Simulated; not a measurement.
Input and command of a plane-wave DFT calculation:

```yaml
crystal:
  lattice:
    - [3.5856, -2.1973, 0.0]
    - [3.5856, 2.1973, 0.0]
    - [-1.8562701881, 0.0, 6.9940582946]
  atoms:
    - { symbol: Ba, position: [0.8016, 0.1984, 0.25] }
    - { symbol: Ba, position: [0.1984, 0.8016, 0.75] }
    - { symbol: "N", position: [0.148, 0.434, 0.032], spin: 1.0 }
    - { symbol: "N", position: [0.566, 0.852, 0.468], spin: 1.0 }
    - { symbol: "N", position: [0.852, 0.566, 0.968], spin: 1.0 }
    - { symbol: "N", position: [0.434, 0.148, 0.532], spin: 1.0 }
basis:
  ecutwfc: 500
kpoints:
  mp_grid: { grid: [6, 6, 4] }
hamiltonian:
  xc: r2scan
scf:
  occupations: { method: gaussian, width: 0.1 }
  lower_state_search: "off"
output:
  forces: true
  stress: true
  eigenvalues: true
  populations: true
magnetization:
  spin_polarized: true
```

```bash
dft run input.yaml --threads 1 --pin off --max-ram 2560MiB --backend cpu --events-out ev --progress --plain --runs-dir out
```

Processor: Arm Neoverse N1, 1 thread, on a host shared with other jobs.

Task: Estimate time, memory and problem size.

Result: About 3.8 min on 1 thread of Arm Neoverse N1 (shared host), peak memory 0.76 GiB. It solves 28 bands at 47 k points (the mesh reduced by symmetry) with about 2789 plane waves, in 22 SCF iterations.
